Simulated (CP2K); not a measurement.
# TaS2 in CP2K: work function with PBE

Aim: the work function of TaS2 with PBE.

Everything below comes from runs of CP2K 2026.2. Logs are shortened: lines on timing, memory, paths and dates and some standing lists are left out, and cuts for length are marked.

## 1. The cell of the first run

The cell holds a slab with vacuum, 6 atoms: a = 3.320 Å, b = 3.320 Å, c = 24.145 Å, α = 90.00°, β = 90.00°, γ = 120.00°.

## 2. Work function, PBE (the (0 0 1) slab of TaS2, cut from the database cell, not relaxed)

The input, tas2_workfunction.inp:

```
&GLOBAL
  PROJECT tas2_workfunction
  RUN_TYPE ENERGY_FORCE
  PRINT_LEVEL LOW
&END GLOBAL
&FORCE_EVAL
  METHOD QS
  &DFT
    BASIS_SET_FILE_NAME BASIS_MOLOPT_UZH
    POTENTIAL_FILE_NAME POTENTIAL_UZH
    &MGRID
      CUTOFF 450
      REL_CUTOFF 60
      NGRIDS 4
    &END MGRID
    &QS
      METHOD GPW
      EPS_DEFAULT 1.0E-10
    &END QS
    &KPOINTS
      SCHEME MONKHORST-PACK 9 9 1
      GAMMA_CENTERED T
      SYMMETRY T
      SYMMETRY_BACKEND SPGLIB
    &END KPOINTS
    &SCF
      SCF_GUESS ATOMIC
      EPS_SCF 1.0E-6
      MAX_SCF 100
      ADDED_MOS 24
      CHOLESKY OFF
      EPS_EIGVAL 1.0E-7
      &DIAGONALIZATION ON
        ALGORITHM STANDARD
      &END DIAGONALIZATION
      &MIXING ON
        METHOD BROYDEN_MIXING
        ALPHA 0.2
        BETA 1.5
        NBUFFER 8
      &END MIXING
      &SMEAR ON
        METHOD FERMI_DIRAC
        ELECTRONIC_TEMPERATURE [K] 580.226
      &END SMEAR
    &END SCF
    &XC
      &XC_FUNCTIONAL
        &GGA_X_PBE
        &END GGA_X_PBE
        &GGA_C_PBE
        &END GGA_C_PBE
      &END XC_FUNCTIONAL
    &END XC
    &PRINT
      &KPOINTS ON
      &END KPOINTS
      &MULLIKEN ON
      &END MULLIKEN
      &MO ON
        ENERGIES T
        OCCUPATION_NUMBERS T
        &EACH
          QS_SCF 0
        &END EACH
        ADD_LAST NUMERIC
      &END MO
      &LOWDIN ON
      &END LOWDIN
      &HIRSHFELD ON
        SHAPE_FUNCTION DENSITY
      &END HIRSHFELD
      &E_DENSITY_CUBE ON
        STRIDE 1
      &END E_DENSITY_CUBE
      &V_HARTREE_CUBE ON
        STRIDE 1
      &END V_HARTREE_CUBE
      &ELF_CUBE ON
        STRIDE 1
      &END ELF_CUBE
    &END PRINT
  &END DFT
  &SUBSYS
    &CELL
      A 3.3199981205 0.0000000000 0.0000000000
      B -1.6599990601 2.8752027128 0.0000000000
      C 0.0000000000 0.0000000000 24.1450050000
      PERIODIC XYZ
    &END CELL
    &COORD
      S   0.0000000000 0.0000000000 7.5000000000
      Ta  1.6599990603 0.9584009043 9.0241675000
      S   0.0000000001 1.9168018085 10.5483350000
      S   1.6599990603 0.9584009043 13.5966700000
      Ta  0.0000000001 1.9168018085 15.1208375000
      S   0.0000000000 0.0000000000 16.6450050000
    &END COORD
    &KIND S
      BASIS_SET TZVP-MOLOPT-PBE-GTH-q6
      POTENTIAL GTH-PBE-q6
    &END KIND
    &KIND Ta
      BASIS_SET TZVP-MOLOPT-PBE-GTH-q13
      POTENTIAL GTH-PBE-q13
    &END KIND
    &PRINT
      &ATOMIC_COORDINATES ON
      &END ATOMIC_COORDINATES
      &CELL ON
      &END CELL
    &END PRINT
  &END SUBSYS
  &PRINT
    &FORCES ON
    &END FORCES
  &END PRINT
&END FORCE_EVAL
```

Potentials or basis: POTENTIAL_UZH S GTH-PBE-q6, Ta GTH-PBE-q13; TZVP-MOLOPT-PBE-GTH basis.

Command:

```sh
$ OMP_NUM_THREADS=1 mpirun -n 2 cp2k.psmp -i tas2_workfunction.inp -o tas2_workfunction.out
```

tas2_workfunction.out:

```text

 CP2K| version string:                                       CP2K version 2026.2
 CP2K| Input file name                                     tas2_workfunction.inp

 GLOBAL| Force Environment number                                              1
 GLOBAL| Basis set file name                                    BASIS_MOLOPT_UZH
 GLOBAL| Potential file name                                       POTENTIAL_UZH
 GLOBAL| MM Potential file name                                     MM_POTENTIAL
 GLOBAL| Coordinate file name                                      __STD_INPUT__
 GLOBAL| Method name                                                        CP2K
 GLOBAL| Project name                                          tas2_workfunction
 GLOBAL| Run type                                                   ENERGY_FORCE
 GLOBAL| FFT library                                                       FFTW3
 GLOBAL| Diagonalization library                                       ScaLAPACK
 GLOBAL| Cholesky decomposition library                                ScaLAPACK
 GLOBAL| DGEMM library                                                      BLAS
 GLOBAL| Direct generalized diagonalization requested                          F
 GLOBAL| Matrix multiplication library                                 ScaLAPACK
 GLOBAL| Global print level                                                  LOW
 GLOBAL| Total number of message passing processes                             2
 GLOBAL| Number of threads for this process                                    1
 GLOBAL| CPU model name                                                  UNKNOWN

 CELL| Volume [angstrom^3]:                                           230.480192
 CELL| Vector a [angstrom]:       3.320     0.000     0.000   |a| =     3.319998
 CELL| Vector b [angstrom]:      -1.660     2.875     0.000   |b| =     3.319998
 CELL| Vector c [angstrom]:       0.000     0.000    24.145   |c| =    24.145005
 CELL| Angle (b,c), alpha [degree]:                                    90.000000
 CELL| Angle (a,c), beta  [degree]:                                    90.000000
 CELL| Angle (a,b), gamma [degree]:                                   120.000000
 CELL| Numerically orthorhombic:                                              NO
 CELL| Periodicity                                                           XYZ

 CELL_REF| Volume [angstrom^3]:                                       230.480192
 CELL_REF| Vector a [angstrom     3.320     0.000     0.000   |a| =     3.319998
 CELL_REF| Vector b [angstrom    -1.660     2.875     0.000   |b| =     3.319998
 CELL_REF| Vector c [angstrom     0.000     0.000    24.145   |c| =    24.145005
 CELL_REF| Angle (b,c), alpha [degree]:                                90.000000
 CELL_REF| Angle (a,c), beta  [degree]:                                90.000000
 CELL_REF| Angle (a,b), gamma [degree]:                               120.000000
 CELL_REF| Numerically orthorhombic:                                          NO
 CELL_REF| Periodicity                                                       XYZ
[... 9 lines left out ...]
 TOTAL NUMBERS AND MAXIMUM NUMBERS

  Total number of            - Atomic kinds:                                   2
                             - Atoms:                                          6
                             - Shell sets:                                     6
[... 125 lines left out ...]
  Fermi energy:                                                 0.04707503634755

  Total energy:                                              -157.43825821833786
  Total energy (extrapolated to T->0):                       -157.43788610753995

 MO| EIGENVALUES AND OCCUPATION NUMBERS FOR K POINT 1
 MO|
 MO|  Index      Eigenvalue [a.u.]        Eigenvalue [eV]             Occupation
 MO|      1              -2.470692             -67.230951               2.000000
 MO|      2              -2.470692             -67.230949               2.000000
 MO|      3              -1.260453             -34.298659               2.000000
 MO|      4              -1.260451             -34.298626               2.000000
 MO|      5              -1.252774             -34.089710               2.000000
 MO|      6              -1.252773             -34.089698               2.000000
[... 316 lines left out ...]
 MO|     48               0.497249              13.530844               0.000000
 MO|     49               0.497250              13.530851               0.000000
 MO| Sum:                                                              48.000000
 MO| E(Fermi):            0.047075 a.u.          1.280977 eV

 The electron density is written in Cube    file format to the file:

 tas2_workfunction-ELECTRON_DENSITY-1_0.cube

 !-----------------------------------------------------------------------------!
                     Mulliken Population Analysis

 #  Atom  Element  Kind  Atomic population                           Net charge
       1     S        1          6.044296                             -0.044296
       2     Ta       2         12.928055                              0.071945
       3     S        1          6.027649                             -0.027649
       4     S        1          6.027647                             -0.027647
       5     Ta       2         12.928056                              0.071944
       6     S        1          6.044297                             -0.044297
 # Total charge                             50.000000                  0.000000

 !-----------------------------------------------------------------------------!

 !-----------------------------------------------------------------------------!
                           Hirshfeld Charges

  #Atom  Element  Kind  Ref Charge     Population                    Net charge
      1       S      1       6.000          6.116                        -0.116
      2       Ta     2      13.000         12.769                         0.231
      3       S      1       6.000          6.115                        -0.115
      4       S      1       6.000          6.115                        -0.115
      5       Ta     2      13.000         12.769                         0.231
      6       S      1       6.000          6.116                        -0.116

  Total Charge                                                            0.000
 !-----------------------------------------------------------------------------!

 LOWDIN POPULATION ANALYSIS

 #  Atom  Element  Kind  Atomic population                           Net charge
       1     S        1          5.399515                              0.600485
       2     Ta       2         14.211842                             -1.211842
       3     S        1          5.388643                              0.611357
       4     S        1          5.388643                              0.611357
       5     Ta       2         14.211842                             -1.211842
       6     S        1          5.399515                              0.600485
 # Total charge                             50.000000                 -0.000000

               ----- ELF is computed on the real space grid -----

 ELF is written in Cube    file format to the file:

 tas2_workfunction-ELF_S1-1_0.cube

 ENERGY| Total FORCE_EVAL ( QS ) energy [hartree]           -157.438275596196291

 FORCES| Atomic forces [hartree/bohr]
 FORCES|   Atom     x               y               z               |f|
 FORCES|      1 -1.84800784E-09  1.36370393E-08 -9.01851857E-03   9.01851857E-03
 FORCES|      2  2.99148076E-09  1.45252394E-08 -5.19207500E-05   5.19207521E-05
 FORCES|      3 -4.71066123E-10 -3.19372018E-08  6.92472802E-03   6.92472802E-03
 FORCES|      4 -8.59270427E-10  2.59962667E-08 -6.92471861E-03   6.92471861E-03
 FORCES|      5 -7.33843026E-10  1.57061527E-09  5.19333839E-05   5.19333840E-05
 FORCES|      6  9.20288076E-10 -2.37911974E-08  9.01849656E-03   9.01849656E-03
 FORCES| Sum    -4.18574626E-13  7.61396916E-13  3.73182422E-11
 FORCES| Total atomic force                                       3.73283556E-11
```

Run time: 41 s. Hardware: 2 MPI ranks of Arm Neoverse V2, shared host.

What came out:

```
Free energy                     : -4284.1134 eV
Largest force                   : 0.464 eV/Å
Band gap on the k mesh          : none (metal or under the smearing width)
Mulliken charges                : S -0.04, -0.03; Ta +0.07 e
Hirshfeld charges               : S -0.12; Ta +0.23 e
Work function                   : 5.20 eV
Work function of the upper face : 5.20 eV
Work function of the lower face : 5.20 eV
```

Forces on the atoms (eV/Å):
```
S    0.000  0.000 -0.464
Ta   0.000  0.000 -0.003
S    0.000  0.000  0.356
S    0.000  0.000 -0.356
Ta   0.000  0.000  0.003
S    0.000  0.000  0.464
```

Caveat: Mulliken charges move with the basis; the cell's inner coordinates are idealised or old, which leaves forces on the atoms; the basis of atomic orbitals isn't converged, which shifts pressures, moduli and gaps.
